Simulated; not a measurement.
**EuGe2 (P6/mmm): equation of state**

The task here is to estimate one member of a computed series from the others.

Computed with an electronic-structure code (DFT PBE, scalar-relativistic, plane waves, PAW, unless a step's input says otherwise).

4 further runs of the same task are left out: 3 that didn't finish, 1 set aside as unsound or not needed. Runs told in other sessions of the task aren't counted.

**The structure to begin with**

Symmetry: P6/mmm, No. 191, hexagonal system. The conventional cell has a = 4.417 Å, b = 4.417 Å, c = 4.215 Å, α = 90.00°, β = 90.00°, γ = 120.00°. Eu (site symmetry 6/mmm) is surrounded by 12 Ge at 3.31 Å. Ge (site symmetry -6m2) is surrounded by 3 Ge at 2.55 Å and 6 Eu at 3.31 Å.

As a file:

```
CELL_PARAMETERS angstrom
4.41708 0.00000 0.00000
-2.20854 3.82530 0.00000
0.00000 0.00000 4.21458
ATOMIC_POSITIONS crystal
Eu 0.00000 0.00000 0.00000
Ge 0.66667 0.33333 0.49964
Ge 0.33333 0.66667 0.50036
```

An earlier run at PBE left this cell at 23.737 Å³/atom and -0.01 GPa (10×10×8 mesh).

Volume factors to run: 0.980, 1.020, 0.960, 1.040, 1.070, 1.100, 0.945.

Set-up of the first run:

Contents of input.yaml:

```yaml
crystal:
  lattice:
    - [4.3874330979, 0.0, 0.0]
    - [-2.193716549, 3.7996285202, 0.0]
    - [0.0, 0.0, 4.1862892905]
  atoms:
    - { symbol: Eu, position: [0.0, 0.0, 0.0], spin: 7.4 }
    - { symbol: Ge, position: [0.6666666667, 0.3333333333, 0.4996392394] }
    - { symbol: Ge, position: [0.3333333333, 0.6666666667, 0.5003607606] }
basis:
  ecutwfc: 420
  ecutrho_ratio: 4
kpoints:
  mp_grid: { grid: [10, 10, 8] }
hamiltonian:
  xc: pbe
scf:
  occupations: { method: gaussian, width: 0.05 }
output:
  forces: true
  stress: true
  eigenvalues: true
  populations: true
magnetization:
  spin_polarized: true
relax:
  f_tol: 0.01
  max_steps: 40
  cell: { stress_tol: 0.1, fix: [volume] }
```

Command:

```
$ dft run input.yaml --threads 2 --pin off --max-ram 2662MiB --backend cpu --events-out ev --progress --plain --runs-dir out
```

Steps of the session up to this table: Scaling the volume by 0.980; Scaling the volume by 1.020; Scaling the volume by 0.960; Volume × 1.040; Scaling the volume by 1.070; Scaling the volume by 1.100; At 0.945 of the relaxed volume.

One of the session's tables, all rows but one given; the rest of the session is left out.

It belongs to the step «Energy and pressure against volume». 

| volume (Å³/atom) | energy (meV/atom) | pressure (GPa) | moment of atom 1 (μB) |
| --- | --- | --- | --- |
| 22.432 | 10.87 | 2.85 | 6.71 |
| 22.788 | 5.52 | 1.99 | 6.71 |
| 23.263 | 1.27 | 0.94 | 6.72 |
| 23.737 | 0.00 | -0.01 | 6.73 |
| 24.212 | 1.31 | -0.82 | 6.74 |
| 24.687 | ? | ? | ? |
| 25.399 | 13.88 | -2.48 | 6.77 |
| 26.111 | 26.81 | -3.32 | 6.78 |

Estimate the missing values for volume (Å³/atom) = 24.687.

Worked estimate for «energy (meV/atom)». A straight line through the neighbours (24.212, 1.31) and (25.399, 13.88) gives 1.31 + (13.88 − 1.31) × (24.687 − 24.212) / (25.399 − 24.212) = 6.34; a parabola fitted to 4 rows on both sides gives 4.95.

**Answer.** energy (meV/atom): 4.86; pressure (GPa): -1.54; moment of atom 1 (μB): 6.75. In «energy (meV/atom)» the line misses by +1.48 and the parabola by +0.09.

Limits of these values: Warnings in the runs' records: given moment on shells, stability check not made.

Cost: 8 of the runs behind this (inputs of 3 atoms) took 50 to 68 s of wall time each (median 58 s), on 2 threads of Arm Neoverse V1. The hosts were shared, so the times are rough. The program was a development build.
